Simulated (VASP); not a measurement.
The system is Ho2O3.

```
Ho O
1.0
     3.62867    0.00000    0.00000
    -1.81434    3.14252    0.00000
     0.00000    0.00000    5.79562
Ho O
2 3
Direct
  0.33333 0.66667 0.24982
  0.66667 0.33333 0.75018
  0.00000 0.00000 0.00000
  0.33333 0.66667 0.64592
  0.66667 0.33333 0.35408
```

The cell comes from a database or a generator and needn't be the stable form of this composition.

Program: VASP 6.6.1. Alike in all runs: potentials or basis VASP PAW PBE potentials, release 64 (Ho_3, O), 4f in core; spin collinear, ferromagnetic start; cell as given; k mesh 8 × 8 × 5; cutoff (eV) 520.

Problem. Order these runs on this cell by their pressure, lowest first.
A. level PBEsol+D4+U; U Ho f U = 5 eV; smearing gaussian 0.1 eV
B. level LDA; smearing gaussian 0.02 eV
C. level PBE; smearing gaussian 0.02 eV

Solution. B (-7.0 GPa), A (-4.3 GPa), C (3.8 GPa).

Caveats: the magnetic or orbital state may not be the lowest; the PAW data sets were made with another functional, which shifts forces and pressure a little (some runs); ASE's xc='lda' writes no GGA tag, so the PBE potentials set the functional and the run is PBE (some runs); U is put on an f shell that these potentials keep in the core, so it has next to no effect (some runs).

Runs at the PBE level aren't shown here.

Timing: 3 timed runs behind this (inputs of 5 atoms) needed 2.2 to 2.7 min of wall time each, on one MPI rank of AMD EPYC 9R45 (Zen 5). Launch command of the longest: `mpirun -np 1 vasp_std > vasp.out`. The hosts were shared with other jobs, which can slow a run.
